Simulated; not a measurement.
RbYbO2 under changes of volume

One of the cells (16.146 Å³/atom); the others are scaled copies at fixed shape and fractional positions:

```
Yb Rb O
1.0
     1.70500    0.98438    6.41333
    -1.70500    0.98438    6.41333
     0.00000   -1.96876    6.41333
Yb Rb O
1 1 2
Direct
  0.50000 0.50000 0.50000
  0.00000 0.00000 0.00000
  0.77700 0.77700 0.77700
  0.22300 0.22300 0.22300
```

```yaml
Program: an electronic-structure code
Functional: PBE
Potentials_or_basis: built-in PAW
Cutoff: "420 eV (not typed: the program's choice for these potentials)"
k_mesh: 9 × 9 × 9
Occupations: fermi-dirac, width 0.05 eV
Spin: collinear spin, ferromagnetic start
Starting_moments: "[1.0, 0.0, 0.0, 0.0] μB"
```

```csv
volume (Å³/atom),energy over the lowest point (meV/atom),pressure (GPa),largest force (eV/Å)
15.177,76.81,14.0,1.174
15.500,51.62,11.1,1.008
15.823,32.13,8.4,0.854
16.146,17.69,6.0,0.712
16.469,7.81,3.9,0.580
16.792,?,?,?
17.115,0.00,0.2,0.345
```

Task: What does the run at 16.792 Å³/atom give?

Result: Energy over the lowest point 2.08 meV/atom; pressure 1.9 GPa; largest force 0.458 eV/Å.

Worked out: A Birch-Murnaghan fit of order 3 (a polynomial in V^(-2/3)) to the other rows has its minimum at 17.15 Å³/atom, just outside them, with B0 = V·E''(V) = 87 GPa and B' = 4.6 at fixed shape and positions, which overstates the stiffness. It gives 2.06 meV/atom at 16.792 Å³/atom, against the run's 2.08, and -dE/dV = 1.9 GPa, against 1.9.

Energies are extrapolated to zero smearing.

Caveats: without U or exact exchange the f levels are misplaced, which can close gaps and shift moments and volumes; forces of over 1 eV/Å show positions far from the minimum, so gaps and moduli don't describe the material at rest (some runs).

Cost: 7 timed runs behind this (PBE single point; inputs of 4 atoms) needed 18 to 27 s of wall time each (median 20 s), on 2 threads of Arm Neoverse V1. Launch command: `dft run input.yaml --threads 2 --pin off --max-ram 5120MiB --backend cpu --events-out ev --progress --plain --runs-dir out`. The hosts were shared with other jobs. The program was a development build.
